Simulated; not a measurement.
How I converges under different mixers and occupations

System: I, a measured crystal structure (space group Cmce); the cell holds 4 atoms. Sizeable forces remain on the atoms, so the positions aren't those of the computed minimum. Source: COD entry 1010091, which need not be the ambient phase.

```
I
1.0
     3.62750   -2.39750    0.00000
     3.62750    2.39750    0.00000
     0.00000    0.00000    9.78000
I
4
Direct
  0.85000 0.15000 0.11700
  0.65000 0.35000 0.61700
  0.15000 0.85000 0.88300
  0.35000 0.65000 0.38300
```

Atoms are numbered from 1 in the order listed.

Theory: DFT, PBE, PAW, plane waves, scalar-relativistic in a development build ahead of 0.2.0.

- Plane-wave cutoff: 420 eV
- k-point mesh: 6×6×3 (Γ-centred)
- Occupations: Fermi–Dirac smearing, 0.02 eV
- Spin: off

The starting density is a sum of atomic densities corrected by a trained network, so it is already close to self-consistency.

Gaps of semilocal functionals run low against measured ones.

The run was started with:
```sh
dft run input.yaml --threads 2 --pin off --max-ram 5120MiB --backend cpu --events-out ev --progress --plain --runs-dir out
```

Machine: 2 threads of Intel(R) Xeon(R) Platinum 8259CL CPU @ 2.50GHz (Skylake/Cascade Lake), with other jobs on the host.

One run per row. The search for lower states is off throughout, and rows that name a mixer don't switch to direct minimisation unless they say so. “A, then B” is a new run with the settings A changed by B. Counts include iterations that the program adds to test a close or to solve more bands, and some failed runs stop two short of their limit.

```tsv
settings	iteration limit	outcome	wall time (s)	result against the default run
default SCF settings	default	converged in 6 iterations	5.8	reference
linear mixing, β 0.1, no preconditioner	100	converged in 45 iterations	13	the same free energy
Anderson, β 0.2, history 2, no preconditioner	100	converged in 9 iterations	4.5	the same free energy
Fermi–Dirac width 0.0005 eV, no switch to direct minimisation	100	converged in 7 iterations	4.1	free energy unchanged, zero-width estimate unchanged
linear mixing, β 0.2, Kerker	100	converged in 44 iterations	12	the same free energy
Broyden, β 1.2, history 8	100	input refused	0.03	invalid value for `scf.mixing.beta`: must be finite and in (0, 1]; got 1.2
Broyden, β 1.2, history 8, then β lowered to 0.3	100	converged in 7 iterations	4.1	the same free energy
Broyden, β 0.3, preconditioner Kerker	100	converged in 8 iterations	4.4	the same free energy
Anderson, β 0.02, history 8, no preconditioner	100	converged in 11 iterations	5.1	the same free energy
cutoff 250 eV	100	converged in 6 iterations	1.9	free energy shifted by +968 meV/atom, so these numbers say nothing of the material, forces change by up to 0.025 eV/Å, pressure 1.3 GPa against 1.4
Anderson, β 0.2, history 4, no preconditioner	100	converged in 8 iterations	4.3	the same free energy
Broyden, β 0.1, history 8, no preconditioner	100	converged in 10 iterations	4.9	the same free energy
```

With the default settings (MSR1 mixing, preconditioner Resta) the run converges, with a gap of 1.26 eV on the k-mesh. At the default threshold and band count the same state takes 6 iterations at best (“default SCF settings”) and 45 at worst (“linear mixing, β 0.1, no preconditioner”). 1 of 12 runs gave no result.
